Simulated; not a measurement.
**TlI: a tetragonal deformation path**

One table from this session's results is given with a row withheld; the runs are named, their logs left out.

Program: an electronic-structure code. Level of theory: DFT LDA, scalar-relativistic, plane waves, PAW. These are calculated values, not measurements.

### The starting structure

The structure is cubic, space group Pm-3m (No. 221). The conventional cell has a = 4.198 Å, b = 4.198 Å, c = 4.198 Å, α = 90.00°, β = 90.00°, γ = 90.00°. Around Tl (site symmetry m-3m) lie 8 I at 3.64 Å. Around I (site symmetry m-3m) lie 8 Tl at 3.64 Å.

Coordinates:

```xyz
2
Lattice="4.1980 0.0000 0.0000 0.0000 4.1980 0.0000 0.0000 0.0000 4.1980" Properties=species:S:1:pos:R:3 pbc="T T T"
Tl    0.0000    0.0000    0.0000
I     2.0990    2.0990    2.0990
```

No relaxation comes first: the listed cell is the starting point.

### The reference cell

The reference gives a free energy of -18503.4674 eV, pressure -2.15 GPa, largest force 0.000 eV/Å and gap on the mesh 1.52 eV. It was computed beforehand with the settings of the runs below.

Set-up of the first run:

At fixed volume and fractional coordinates, lengths along (0.000, 0.000, 1.000) are scaled against those across it; ρ is that ratio over its starting value.

Input file input.yaml:

```yaml
crystal:
  lattice:
    - [4.7123328961, 0.0, 0.0]
    - [0.0, 4.7123328961, 0.0]
    - [0.0, 0.0, 3.3316193575]
  atoms:
    - { symbol: Tl, position: [0.0, 0.0, 0.0] }
    - { symbol: I, position: [0.5, 0.5, 0.5] }
basis:
  ecutwfc: 420
kpoints:
  mp_grid: { grid: [8, 8, 8] }
hamiltonian:
  xc: lda
scf:
  occupations: { method: gaussian, width: 0.05 }
output:
  forces: true
  stress: true
  eigenvalues: true
```

Command:

```console
> dft run input.yaml --threads 1 --pin off --max-ram 2560MiB --backend cpu --events-out ev --progress --plain --runs-dir out
```

Among the steps run: Point ρ = 0.707; Point ρ = 1.414; ρ = 0.850; Point ρ = 1.200; Point ρ = 0.780; ρ = 1.300; At ρ = 0.920; Point ρ = 1.100; At ρ = 0.650; ρ = 1.500; Point ρ = 0.960; At ρ = 1.050.

One of the session's tables, all rows but one given; the rest of the session is left out.

The scan, with free energies counted from the undisturbed cell:

| ρ | ΔE (meV/atom) | pressure (GPa) | gap on the mesh (eV) |
| --- | --- | --- | --- |
| 0.650 | 372.7 | 0.0 | 0.00 |
| 0.707 | 270.1 | -1.1 | 0.00 |
| 0.780 | 139.6 | -1.6 | 0.00 |
| 0.850 | ? | ? | ? |
| 0.920 | 13.3 | -2.1 | 1.06 |
| 0.960 | 3.1 | -2.1 | 1.37 |
| 1.000 | 0.0 | -2.1 | 1.52 |
| 1.050 | 4.3 | -2.1 | 1.37 |
| 1.100 | 16.2 | -2.1 | 1.21 |
| 1.200 | 60.1 | -2.1 | 0.85 |
| 1.300 | 128.0 | -2.1 | 0.17 |
| 1.414 | 227.9 | -2.0 | 0.00 |
| 1.500 | 308.7 | -2.0 | 0.00 |

Q: Estimate the row for ρ = 0.850 from the others.

Worked estimate for «ΔE (meV/atom)». A straight line through the neighbours (0.780, 139.6) and (0.920, 13.3) gives 139.6 + (13.3 − 139.6) × (0.850 − 0.780) / (0.920 − 0.780) = 76.5; a parabola fitted to 4 rows on both sides gives 56.6.

As computed: ΔE (meV/atom): 54.6; pressure (GPa): -2.0; gap on the mesh (eV): 0.33. In «ΔE (meV/atom)» the line misses by +21.9 and the parabola by +2.0.

Where the gap reads zero, the mesh chosen for the insulator is on the coarse side.

Time and hardware: 13 of the runs behind this (LDA single point; inputs of 2 atoms) needed 2.9 to 5.7 s of wall time each (median 3.5 s), on one thread of virtual AMD Turin (Zen 5). The hosts were shared, and the program was a development build.
